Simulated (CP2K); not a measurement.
## GaSb in CP2K: convergence with r cutoff

Input of the first run (r cutoff 6); the others differ in this setting and in those tied to it:

gasb_converge.inp

```
&GLOBAL
  PROJECT gasb_converge
  RUN_TYPE ENERGY_FORCE
  PRINT_LEVEL LOW
&END GLOBAL
&FORCE_EVAL
  METHOD QS
  STRESS_TENSOR ANALYTICAL
  &DFT
    BASIS_SET_FILE_NAME BASIS_MOLOPT_UZH
    POTENTIAL_FILE_NAME POTENTIAL_UZH
    &MGRID
      CUTOFF 450
      REL_CUTOFF 60
      NGRIDS 5
    &END MGRID
    &QS
      METHOD GPW
      EPS_DEFAULT 1.0E-10
    &END QS
    &KPOINTS
      SCHEME MONKHORST-PACK 5 7 8
      GAMMA_CENTERED T
      SYMMETRY T
      SYMMETRY_BACKEND SPGLIB
    &END KPOINTS
    &SCF
      SCF_GUESS ATOMIC
      EPS_SCF 1.0E-6
      MAX_SCF 100
      ADDED_MOS 10
      CHOLESKY OFF
      EPS_EIGVAL 1.0E-7
      &DIAGONALIZATION ON
        ALGORITHM STANDARD
      &END DIAGONALIZATION
      &MIXING ON
        METHOD BROYDEN_MIXING
        ALPHA 0.4
        BETA 1.5
        NBUFFER 8
      &END MIXING
      &SMEAR ON
        METHOD FERMI_DIRAC
        ELECTRONIC_TEMPERATURE [K] 1160.452
      &END SMEAR
    &END SCF
    &XC
      &XC_FUNCTIONAL
        &GGA_X_PBE
        &END GGA_X_PBE
        &GGA_C_PBE
        &END GGA_C_PBE
      &END XC_FUNCTIONAL
      &VDW_POTENTIAL
        POTENTIAL_TYPE PAIR_POTENTIAL
        &PAIR_POTENTIAL
          TYPE DFTD3(BJ)
          REFERENCE_FUNCTIONAL PBE
          PARAMETER_FILE_NAME dftd3.dat
          R_CUTOFF 6
        &END PAIR_POTENTIAL
      &END VDW_POTENTIAL
    &END XC
    &PRINT
      &KPOINTS ON
      &END KPOINTS
      &MULLIKEN ON
      &END MULLIKEN
      &MO ON
        ENERGIES T
        OCCUPATION_NUMBERS T
        &EACH
          QS_SCF 0
        &END EACH
        ADD_LAST NUMERIC
      &END MO
    &END PRINT
  &END DFT
  &SUBSYS
    &CELL
      A 4.2364760223 0.0000000000 0.0000000000
      B -0.2844838138 4.2269135368 0.0000000000
      C -0.8583660024 -3.1583954491 2.6898838415
      PERIODIC XYZ
    &END CELL
    &COORD
      SCALED
      Sb  0.4656460000 0.4148790000 -0.0483890000
      Ga  -0.0243720000 -0.0202630000 -0.0091490000
    &END COORD
    &KIND Sb
      BASIS_SET TZVP-MOLOPT-PBE-GTH-q5
      POTENTIAL GTH-PBE-q5
    &END KIND
    &KIND Ga
      BASIS_SET TZVP-MOLOPT-PBE-GTH-q13
      POTENTIAL GTH-PBE-q13
    &END KIND
    &PRINT
      &ATOMIC_COORDINATES ON
      &END ATOMIC_COORDINATES
      &CELL ON
      &END CELL
      &SYMMETRY ON
      &END SYMMETRY
    &END PRINT
  &END SUBSYS
  &PRINT
    &FORCES ON
    &END FORCES
    &STRESS_TENSOR ON
    &END STRESS_TENSOR
  &END PRINT
&END FORCE_EVAL
```

Potentials or basis: POTENTIAL_UZH Sb GTH-PBE-q5, Ga GTH-PBE-q13; TZVP-MOLOPT-PBE-GTH basis.

The run is started by

```sh
$ OMP_NUM_THREADS=1 cp2k.psmp -i gasb_converge.inp -o gasb_converge.out
```

The cell isn't the ideal one: atoms moved at random, drawn with an rms of 0.15 Å.

The cell comes from a database or a generator and needn't be the stable form of this composition.

Hardware: 1 thread of Arm Neoverse V2 (shared host).

The values tried are 6, 8, 10, 13, 17, 22, 30, loosest first. From which on does the energy stay within 1 meV/atom of the tightest run that finished?

From 13 on.

```
r cutoff  energy less the tightest run, at zero smearing (meV/atom)  pressure (GPa)  SCF cycles  CPU time (s)  peak memory (GiB)
       6                                                       9.00           -1.33          15            50               0.37
       8                                                       3.80           -1.40          15            50               0.37
      10                                                       1.84           -1.43          15            50               0.37
      13                                                       0.79           -1.44          15            49               0.37
      17                                                       0.31           -1.45          15            48               0.37
      22                                                       0.10           -1.45          15            48               0.37
      30                                                       0.00           -1.45          15            48               0.37
```

Against the tightest run, the pressure stays within 0.1 GPa from 8 on. The tightest run that finished is the yardstick and may itself not be fully converged.

Caveat, for the tightest run too: the magnetic or orbital state may not be the lowest; the basis of atomic orbitals isn't converged, which shifts pressures, moduli and gaps; pairwise dispersion overbinds metals, which lowers pressure and volume. The run has no spin-orbit coupling, so splittings on Sb are missing.
